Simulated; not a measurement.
Input deck for the program, then the block of the output on the nuclei.

The cell is a Materials Project structure (computed, not necessarily an observed phase).

```yaml
crystal:
  lattice:
    - [3.91688, 0.0, 0.0]
    - [0.0, 5.271002, 7.515321]
    - [0.0, -5.271002, 7.515321]
  atoms:
    - { symbol: Sr, position: [0.5, 0.601538, 0.601538] }
    - { symbol: Nb, position: [0.0, 0.997946, 0.372462] }
    - { symbol: Nb, position: [0.0, 0.620155, 0.258126] }
    - { symbol: Nb, position: [0.0, 0.258126, 0.620155] }
    - { symbol: Nb, position: [0.0, 0.793716, 0.793716] }
    - { symbol: Nb, position: [0.0, 0.006715, 0.006715] }
    - { symbol: Nb, position: [0.0, 0.372462, 0.997946] }
    - { symbol: O, position: [0.0, 0.488397, 0.488397] }
    - { symbol: O, position: [0.0, 0.142694, 0.142694] }
    - { symbol: O, position: [0.0, 0.466096, 0.167084] }
    - { symbol: O, position: [0.0, 0.167084, 0.466096] }
    - { symbol: O, position: [0.0, 0.238153, 0.854426] }
    - { symbol: O, position: [0.0, 0.854426, 0.238153] }
    - { symbol: O, position: [0.0, 0.556771, 0.813145] }
    - { symbol: O, position: [0.5, 0.996632, 0.996632] }
    - { symbol: O, position: [0.5, 0.775235, 0.775235] }
    - { symbol: O, position: [0.5, 0.292089, 0.633104] }
    - { symbol: O, position: [0.5, 0.633104, 0.292089] }
    - { symbol: O, position: [0.5, 0.004534, 0.373081] }
    - { symbol: O, position: [0.5, 0.373081, 0.004534] }
    - { symbol: O, position: [0.0, 0.01362, 0.764281] }
    - { symbol: O, position: [0.0, 0.764281, 0.01362] }
    - { symbol: O, position: [0.0, 0.813145, 0.556771] }
kpoints:
  mp_grid: { grid: [6, 3, 3] }
scf:
  occupations: { method: fermi_dirac, width: 0.02 }
hamiltonian:
  xc: pbe
  pseudopotentials: { kind: paw }
output:
  forces: true
  stress: true
  populations: true
  efg:
    quadrupole_moments_barn: { Sr: 0.305, Nb: -0.32, O: -0.02558 }
    contact_densities: true
```

```sh
dft run input.yaml --threads 1 --pin off --max-ram 2560MiB --backend cpu --events-out ev --progress --plain --runs-dir out
```

Of the output, the block on the nuclei alone is shown; the set-up, the SCF iterations, energies, forces and stress are cut. One atom of each set with nearly equal values is shown.

```
--- PAW observables at the nuclei: V_zz in 10²¹ V/m², potentials from the cell's mean, atoms counted from 1 ---
  atom   1  Sr V_zz =    +7.267938   η = 0.4347   by run symmetry: allowed   C_q = +53.6001 MHz
            electrostatic potential = -5509.981020 V   contact ρ = 401061.654180 e/Å³
  atom   2  Nb V_zz =   -12.206613   η = 0.4013   by run symmetry: allowed   C_q = +94.4495 MHz
            electrostatic potential = -6132.452254 V   contact ρ = 540932.501666 e/Å³
  atom   3  Nb V_zz =    +9.670663   η = 0.2225   by run symmetry: allowed   C_q = -74.8274 MHz
            electrostatic potential = -6132.133523 V   contact ρ = 540929.966380 e/Å³
  atom   5  Nb V_zz =    +7.595738   η = 0.6974   by run symmetry: allowed   C_q = -58.7725 MHz
            electrostatic potential = -6132.216910 V   contact ρ = 540932.964743 e/Å³
  atom   6  Nb V_zz =   -12.740607   η = 0.3437   by run symmetry: allowed   C_q = +98.5813 MHz
            electrostatic potential = -6132.203073 V   contact ρ = 540925.856929 e/Å³
  atom   8  O  V_zz =    -5.357898   η = 0.5592   by run symmetry: allowed   C_q = +3.3140 MHz
            electrostatic potential = -623.657541 V   contact ρ = 2157.062932 e/Å³
  atom   9  O  V_zz =    -3.927558   η = 0.1879   by run symmetry: allowed   C_q = +2.4293 MHz
            electrostatic potential = -623.695349 V   contact ρ = 2157.046478 e/Å³
  atom  10  O  V_zz =    +3.081404   η = 0.4424   by run symmetry: allowed   C_q = -1.9059 MHz
            electrostatic potential = -623.698698 V   contact ρ = 2158.306733 e/Å³
  atom  12  O  V_zz =    -4.503207   η = 0.2278   by run symmetry: allowed   C_q = +2.7853 MHz
            electrostatic potential = -623.820618 V   contact ρ = 2157.102444 e/Å³
  atom  14  O  V_zz =    -3.273122   η = 0.9653   by run symmetry: allowed   C_q = +2.0245 MHz
            electrostatic potential = -623.873304 V   contact ρ = 2157.445145 e/Å³
  atom  15  O  V_zz =    +1.016697   η = 0.0630   by run symmetry: allowed   C_q = -0.6288 MHz
            electrostatic potential = -624.203711 V   contact ρ = 2158.210452 e/Å³
  atom  16  O  V_zz =    +2.653145   η = 0.3915   by run symmetry: allowed   C_q = -1.6410 MHz
            electrostatic potential = -623.937817 V   contact ρ = 2157.600891 e/Å³
  atom  17  O  V_zz =    +3.392118   η = 0.6779   by run symmetry: allowed   C_q = -2.0981 MHz
            electrostatic potential = -623.928065 V   contact ρ = 2157.723879 e/Å³
  atom  19  O  V_zz =    -0.628947   η = 0.3548   by run symmetry: allowed   C_q = +0.3890 MHz
            electrostatic potential = -624.337511 V   contact ρ = 2158.107324 e/Å³
  atom  21  O  V_zz =    -3.190513   η = 0.8178   by run symmetry: allowed   C_q = +1.9734 MHz
            electrostatic potential = -623.449161 V   contact ρ = 2157.688228 e/Å³
```

The run took 1.8 min of wall time (1.8 min of CPU time) and 0.76 GiB at its peak, on 1 thread of Arm Neoverse V2 (aarch64; 28 cores open to the job, memory cap 2.5 GiB, no GPU), a shared host with a load of 0.8 a core.

At this cell the PBE pressure is -5 GPa, so with PBE the cell would shrink if it were relaxed. The entry's cell may itself be off. The largest force is 0.4 eV/Å, so the atoms aren't at the calculated equilibrium and relaxing them would move these values. Without spin–orbit coupling (the program notes it for Nb and Sr) the gradients can shift by some per cent, and by up to a factor of two, as the program warns.
